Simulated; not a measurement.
IrO2:

```
CELL_PARAMETERS angstrom
4.90337 0.00000 0.00000
0.00000 4.90337 0.00000
0.00000 0.00000 4.90337
ATOMIC_POSITIONS crystal
Ir 0.00000 0.00000 0.00000
Ir 0.00000 0.50000 0.50000
Ir 0.50000 0.00000 0.50000
Ir 0.50000 0.50000 0.00000
O 0.34987 0.34987 0.34987
O 0.65013 0.84987 0.15013
O 0.15013 0.65013 0.84987
O 0.84987 0.15013 0.65013
O 0.65013 0.65013 0.65013
O 0.34987 0.15013 0.84987
O 0.84987 0.34987 0.15013
O 0.15013 0.84987 0.34987
```

Measurements of this composition are mostly on another form, of space group No. 136.

| Property | Result |
| --- | --- |
| Program | unnamed code |
| Task | relaxation of cell and atoms |
| Functional | LDA |
| Potentials or basis | built-in PAW |
| Cutoff | 420 eV (not typed: the program's choice for these potentials) |
| k mesh | 5 × 5 × 5 |
| Occupations | fermi-dirac, width 0.05 eV |
| Spin | no spin polarisation |

At the start: volume 9.82 Å³/atom.

Problem. How do energy, volume and symmetry change on relaxing?

Solution. It ends after 7 steps and the volume is 9.37 Å³/atom (-4.6 %); space group Pa-3 (No. 205, to 0.05 Å).

Step by step:
```
step  energy change (eV)  largest force (eV/Å)  volume (Å³)
   1              0.0000                0.1099       117.89
   2             -0.3060                0.0337       112.22
   3             -0.3051                0.0040       112.59
   4             -0.3053                0.0000       112.57
   5             -0.2741                0.0004       112.57
   6             -0.2753                0.0000       112.43
   7             -0.2748                0.0000       112.43
```

Final structure:
```
Ir O
1.0
     4.82646    0.00000    0.00000
     0.00000    4.82646    0.00000
     0.00000    0.00000    4.82646
Ir O
4 8
Cartesian
  0.0000 0.0000 0.0000
  0.0000 2.4132 2.4132
  2.4132 0.0000 2.4132
  2.4132 2.4132 0.0000
  1.6878 1.6878 1.6878
  3.1387 4.1010 0.7255
  0.7255 3.1387 4.1010
  4.1010 0.7255 3.1387
  3.1387 3.1387 3.1387
  1.6878 0.7255 4.1010
  4.1010 1.6878 0.7255
  0.7255 4.1010 1.6878
```

Caveat: the plane-wave basis is chosen anew once the cell has moved, so the energies of steps on either side of that aren't comparable; the pressure holds a Pulay correction of +1.2 GPa for the finite cutoff; the PAW data sets come from PBE, with cores solved anew for the run's functional, which leaves a small shift of forces and pressure.

A run of the LDA cell relaxation behind this (12 atoms in its input) took 6.6 s (wall time) on 4 threads of Intel Xeon 6975P-C (Granite Rapids), with a peak memory of 0.54 GiB. Command: `dft run input.yaml --threads 4 --pin off --max-ram 11264MiB --backend cpu --events-out ev --progress --plain --runs-dir out`. The host was shared, and the program was a development build.
